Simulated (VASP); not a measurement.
Crystal: NbRu.

```
Ru Nb
1.0
     3.00000    0.00000    0.00000
     0.00000    3.00000    0.00000
     0.00000    0.00000    3.38000
Ru Nb
1 1
Direct
  0.50000 0.50000 0.50000
  0.00000 0.00000 0.00000
```

- Program: VASP 6.6.1
- Task: relaxation of cell and atoms
- Functional: PBEsol
- Potentials or basis: VASP PAW PBE potentials, release 64 (Ru_pv, Nb_sv)
- Cutoff: 600 eV
- k mesh: 8 × 8 × 8
- Occupations: fermi-dirac, width 0.05 eV
- Spin: no spin polarisation

At the start: pressure 4.0 GPa; volume 15.21 Å³/atom.

Problem. How do energy, volume and symmetry change on relaxing?

Solution. Over 5 steps the energy falls by 2.9 meV/atom and the volume is 15.44 Å³/atom (+1.5 %); space group P4/mmm (No. 123, to 0.05 Å).

Step by step:
```csv
step,energy change (eV),largest force (eV/Å),pressure (GPa),volume (Å³)
1,0.0000,0.0000,3.96,30.42
2,0.0302,0.0000,-9.12,32.11
3,-0.0058,0.0000,-0.06,30.89
4,-0.0058,0.0000,0.02,30.88
5,-0.0059,0.0000,0.02,30.88
```

Final structure:
```xyz
2
Lattice="3.0178 0.0000 0.0000 0.0000 3.0178 0.0000 0.0000 0.0000 3.3908" Properties=species:S:1:pos:R:3 pbc="T T T"
Ru    1.5089    1.5089    1.6954
Nb    0.0000    0.0000    3.3908
```

Caveat: the PAW data sets were made with another functional, which shifts forces and pressure a little.

Time and hardware: the PBEsol cell relaxation behind this (2 atoms in its input) took 2.1 min on one MPI rank of AMD EPYC 9R45 (Zen 5). Launch command: `mpirun -np 1 vasp_std > vasp.out`. The host was shared with other jobs, which can slow a run.
